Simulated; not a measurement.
# ZrPbO3 (Amm2), an elastic constant from a strain scan

These are results of an electronic-structure code, DFT PBEsol, scalar-relativistic, plane waves, PAW, not measurements. Settings: plane waves to 420 eV, k-mesh 6×6×6 (Γ-centred), Gaussian smearing 0.05 eV. Spin–orbit coupling is left out, which can shift energies with elements as heavy as these. No spin polarisation. Energies are free energies at this smearing, counted from the undisturbed cell; pressure is positive in compression.

The starting cell (relaxed at this level; it needn't be the usual structure):

```
CELL_PARAMETERS angstrom
4.11598 0.00000 0.00000
0.00000 2.93047 2.99744
0.00000 -2.93047 2.99744
ATOMIC_POSITIONS crystal
Zr 0.50000 0.49226 0.49226
Pb 0.00000 0.04978 0.04978
O 0.50000 0.43817 0.97068
O 0.50000 0.97068 0.43817
O 0.00000 0.44211 0.44211
```

The cell is strained by ε times the Voigt pattern (0, 0, 0, 1, 0, 0) (xx, yy, zz, yz, xz, xy; engineering shear) with fractional coordinates fixed. The cell holds 5 atoms in V0 = 72.31 Å³. The stress column is τ = (1/V0) dE/dε, got from the stress tensor σ (compression positive) at each point as −det(1 + εP) σ : P(1 + εP)⁻¹, with P the pattern as a tensor.

```
      ε  ΔE (meV/atom)  τ (GPa)
-0.1312         75.011  -13.269
-0.1125         54.458  -11.108
-0.0937         37.363   -9.059
-0.0750         23.728   -7.125
-0.0562         13.222   -5.266
-0.0375          5.837   -3.478
-0.0187          1.421   -1.725
 0.0000          0.000    0.000
 0.0187          1.421    1.725
 0.0375          5.837    3.478
 0.0562         13.222    5.266
 0.0750         23.728    7.125
 0.0937         37.363    9.059
 0.1125         54.458   11.108
 0.1312         75.011   13.269
 0.1500              ?        ?
```

Task: Which combination of elastic constants does this scan measure, and how large is it?

Result: For small ε, τ = τ0 + Kε with K = pᵀCp, which for this pattern is C44 in the Cartesian frame shown. The parabola through τ at ε = -0.0187, 0 and 0.0187 has slope K = 92 GPa at zero. The energies per cell, E = NΔE, of the same two points give K = 2[E(ε₊)/ε₊ − E(ε₋)/ε₋]/[(ε₊ − ε₋)V0] = 90 GPa, in agreement. These are clamped-ion values.

Task: Predict the withheld row at ε = 0.1500 from the harmonic law, and compare.

Result: ΔE = V0(τ0 ε + Kε²/2)/N = 93.647 meV/atom and τ = 13.83 GPa. The calculation gives 99.485 meV/atom and 15.59 GPa: the energy lies 6 % above the harmonic value.

Forces appear on the atoms along this scan, and letting them relax would lower the energy and soften the response.

Cost: 9 runs of about 1.9 core-minutes in all, on Arm Neoverse V2 (shared hosts).